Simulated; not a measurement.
# How much do the gradients of Y2Zr2O7 depend on the method?

Cell: a Materials Project structure (computed, not necessarily an observed phase), atoms as given.

Space group Fd-3m:1 (No. 227); a = 10.6082 Å.

| site | Wyckoff | site symmetry | x | y | z |
| --- | --- | --- | --- | --- | --- |
| Y | 16d | .-3m | 0.1250 | 0.1250 | 0.6250 |
| Zr | 16c | .-3m | 0.3750 | 0.6250 | 0.8750 |
| O9 | 48f | 2.mm | 0.7500 | 0.7500 | 0.0344 |
| O19 | 8b | -43m | 0.0000 | 0.0000 | 0.5000 |

One atom of each set is listed; the run and its k-mesh use a cell of 22 atoms with edges of 7.50, 7.50, 7.50 Å.

First run. Method: Kohn–Sham DFT, PBE, plane waves and PAW, scalar-relativistic, 420 eV cutoff, Γ-centred 4×4×4 k-points, Fermi–Dirac smearing 0.02 eV.

| site | V_zz (10²¹ V/m²) | η |
| --- | --- | --- |
| Y | -9.19 | 0.00 |
| Zr | 16.27 | 0.00 |
| O9 | 2.74 | 0.78 |

Second run. The same atoms and settings, except that the functional is r2SCAN and the cutoff is 500 eV.

Q: Given the first result, estimate the second.

A: 

| site | V_zz | η | change of V_zz |
| --- | --- | --- | --- |
| Y | -9.41 | 0.00 | -0.22 |
| Zr | 16.44 | 0.00 | +0.17 |
| O9 | 2.88 | 0.76 | +0.14 |

The largest change of V_zz is on Y, from -9.19 to -9.41. In per cent, |V_zz| changes by +2 on Y, +1 on Zr, +5 on O (all sites that start above 0.5). Sites without a gradient aren't listed.

Without spin–orbit coupling (the program notes it for Y and Zr) the gradients can shift by some per cent, and by up to a factor of two, as the program warns.
For the second run: At this cell the r2SCAN pressure is -6 GPa, so with r2SCAN the cell would shrink if it were relaxed. The entry's cell may itself be off. The largest force is 0.3 eV/Å, so the atoms aren't at the calculated equilibrium and relaxing them would move these values.

Timing: of two timed runs behind this (inputs of 22 atoms), the shorter took 47 s of wall time and the longer 81 s, on one thread of Arm Neoverse V1. Launch command: `dft run input.yaml --threads 1 --pin off --max-ram 2560MiB --backend cpu --events-out ev --progress --plain --runs-dir out`. The hosts were shared with other jobs. The program was a development build.
